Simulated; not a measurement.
Write the native input for the program that does the following.

```yaml
Task: single point
Functional: PBE
Potentials_or_basis: built-in PAW
Cutoff: "420 eV (not typed: the program's choice for these potentials)"
k_mesh: 10 × 10 × 7
Occupations: gaussian, width 0.018 eV
Spin: no spin polarisation
```

The system is TaRu.

```
CELL_PARAMETERS angstrom
1.65412 -2.34161 0.00000
1.65412 2.34161 0.00000
0.00000 0.00000 4.16242
ATOMIC_POSITIONS crystal
Ta 0.50000 0.50000 0.50000
Ru 0.00000 0.00000 0.00000
```

The cell comes from a database or a generator and needn't be the stable form of this composition.

The input as run:

input.yaml

```yaml
crystal:
  lattice:
    - [1.654122, -2.341613, 0.0]
    - [1.654122, 2.341613, 0.0]
    - [0.0, 0.0, 4.162423]
  atoms:
    - { symbol: Ta, position: [0.5, 0.5, 0.5] }
    - { symbol: Ru, position: [0.0, 0.0, 0.0] }
hamiltonian:
  xc: pbe
  pseudopotentials: { kind: paw }
kpoints:
  mp_grid: { grid: [10, 10, 7] }
scf:
  occupations: { method: gaussian, width: 0.018 }
output:
  forces: true
  stress: true
  eigenvalues: true
```

Potentials or basis: built-in PAW.

Launch:

```sh
$ dft run input.yaml --threads 2 --pin off --max-ram 5632MiB --backend cpu --events-out ev --progress --plain --runs-dir out
```

It gave:

```yaml
Pressure: -0.7 GPa
Band_gap_on_the_k_mesh: none (metal or under the smearing width)
```

Run time: 2.3 s on 2 threads of Arm Neoverse V1, with other jobs on the host, peak memory 0.35 GiB.
